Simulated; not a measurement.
## Choice of functional: RbCl

```yaml
crystal:
  lattice:
    - [0.00000, 3.27400, 3.27400]
    - [3.27400, 0.00000, 3.27400]
    - [3.27400, 3.27400, 0.00000]
  atoms:
    - { symbol: Rb, position: [0.00000, 0.00000, 0.00000] }
    - { symbol: Cl, position: [0.50000, 0.50000, 0.50000] }
```

Atom numbers follow the list: Rb1, Cl2.

The cell is COD entry 8103714, as deposited and not checked against the literature; nothing was relaxed. It differs from other determinations.

One fixed cell is solved with several functionals by full-potential LAPW, scalar-relativistically. A positive pressure means that the functional wants a larger cell.

The runs use a Γ-centred 7×7×7 k mesh, Fermi–Dirac smearing of 0.02 eV, basis error target 1 meV/atom, no spin polarisation.

Q: Order the settings by the pressure that they give at this fixed cell, lowest first.
A. PBEsol
B. PBE
C. r²SCAN
D. LDA

A: D (-1.41 GPa), A (-0.04 GPa), C (0.55 GPa), B (1.15 GPa).

| setting | P (GPa) | gap over the k mesh and a high-symmetry path (eV) | lowest level at Γ above −25 eV, from the valence-band top or, without a gap, the Fermi level (eV) |
| --- | --- | --- | --- |
| PBE | 1.15 | 5.05 | -23.89 |
| LDA | -1.41 | 4.60 | -23.82 |
| PBEsol | -0.04 | 4.89 | -23.84 |
| r²SCAN | 0.55 | 5.65 | -24.63 |

Timing: 4 timed runs behind this (inputs of 2 atoms) took 5.7 to 13 s of wall time each, on one thread of Arm Neoverse V1 or Intel Xeon Platinum 8259CL (Skylake/Cascade Lake). Launch command: `dft run input.yaml --threads 1 --pin off --max-ram 2048MiB --backend cpu --events-out ev --progress --plain --runs-dir out`. The hosts were shared with other jobs. The program was a development build.
